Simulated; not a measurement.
Theory: DFT PBE, scalar-relativistic, plane waves, PAW. All cells share a 420 eV cutoff and Γ-centred k meshes spaced at most about 0.3 Å⁻¹ (about 0.25 or finer for metals, 2π included). No spin polarisation.

All energies are static (0 K, no zero-point motion).

Question: Which of these relaxed structures of SiTe2 is the lowest in energy?
A. Space group P4/mmm (No. 123), tetragonal, a = 7.202 Å, c = 4.576 Å. Si has 1 Si at 2.19 Å and 1 Si at 2.38 Å; Te has 2 Te at 2.80 Å and 1 Te at 3.25 Å.
B. Space group I4_1/amd (No. 141), tetragonal, a = 3.732 Å, c = 23.162 Å. Si has 8 Te at 3.08 Å and 4 Si at 3.73 Å; Te is surrounded by 4 Si at 3.08 Å, 3 Te at 3.18–3.21 Å and 4 Te at 3.73 Å.
C. Space group Fmmm (No. 69), orthorhombic, a = 6.273 Å, b = 7.643 Å, c = 8.919 Å. Around Si lie 4 Te at 2.73 Å; Te is surrounded by 2 Si at 2.73 Å and 2 Te at 3.14 Å.
D. Space group P4_2/nmc (No. 137), tetragonal, a = 5.204 Å, c = 6.262 Å. Si has 4 Te at 2.78 Å and 4 Te at 3.37 Å; Te has 2 Si at 2.78 Å, 2 Te at 3.13 Å and 2 Si at 3.37 Å.
E. Space group P-3m1 (No. 164), trigonal, a = 3.797 Å, c = 7.296 Å. Si has 6 Te at 2.73 Å; Te has 3 Si at 2.73 Å.

Answer: E. The next of these, D, lies 263 meV/atom higher. Forms: E cadmium iodide type, P-3m1; D P4_2/nmc; B I4_1/amd; C Fmmm; A P4/mmm. Counting Te atoms around Si (those within 1.25 times the shortest such distance or 1.15 times the sum of covalent radii; a plus sign parts nearer from farther groups; the shortest distance is added where it exceeds 1.18 times the sum of covalent radii): E has Si 6; D has Si 4+4; B has Si 8 from 3.1 Å; C has Si 4; A has Si 8 from 4.1 Å. A holds Si–Si chains (shortest 2.19 Å) and Te–Te units of three or more atoms (shortest 2.80 Å) (bonds between like non-metal atoms; other contacts aren't counted). Origin: A, B, C and D, invented; E, reached from a Materials Project cell. Even the lowest of the cells shown lies +0.05 eV/atom against the elements.

No dispersion correction is applied, so the spacing and binding between layers, chains or molecules are poorly described (P-3m1, Fmmm, P4/mmm), and this can change margins and order among such cells. These runs have no spin–orbit coupling, which can matter for Te. Cells relaxed within their symmetry can be saddle points. Some candidate types were left out of the draw beforehand, so a known form may be missing.
